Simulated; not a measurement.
## NiHg4 (Im-3m)

Theory: DFT PBE, scalar-relativistic, plane waves, PAW.

Plane waves to 420 eV, a k mesh through Γ of 8×8×8 on the computed 5-atom cell and Gaussian smearing (0.10 eV); no spin polarisation.

The structure is relaxed at this level of theory with its symmetry kept. Whether it is the stable form of this composition wasn't checked.

```xyz
5
Lattice="-3.0849 3.0849 3.0849 3.0849 -3.0849 3.0849 3.0849 3.0849 -3.0849" Properties=species:S:1:pos:R:3 pbc="T T T"
Ni    0.0000    0.0000    0.0000
Hg    1.5425    1.5425   -1.5425
Hg   -1.5425    1.5425    1.5425
Hg    1.5425    1.5425    1.5425
Hg    1.5425   -1.5425    1.5425
```

```
Space group                                                                           : Im-3m (No. 229)
Volume per atom                                                                       : 23.49 Å³
Formation energy from the elements' standard states (Br, Hg as crystals; uncorrected) : -0.005 eV/atom
Kohn–Sham band gap                                                                    : none (metal)
Density of states at the Fermi level                                                  : 1.15 states/eV per cell
Bader charges (e)                                                                     : Ni (1 in the cell) 0.10, Hg (4 in the cell) -0.02
```

Spin-orbit coupling is left out, which matters for the bands of heavy elements.

A ferromagnetic start lost its moments in a first run, so spin was left out; other magnetic orders weren't tried.

Run times: 3 timed runs behind this took 12 to 53 s of wall time each, on one thread of Arm Neoverse V2 (where recorded). Among them: PBE single point, 53 s. Launch command of the longest: `dft run input.yaml --threads 1 --pin off --max-ram 2560MiB --backend cpu --events-out ev --progress --plain --runs-dir out`. Some hosts were shared, and the program was a development build.
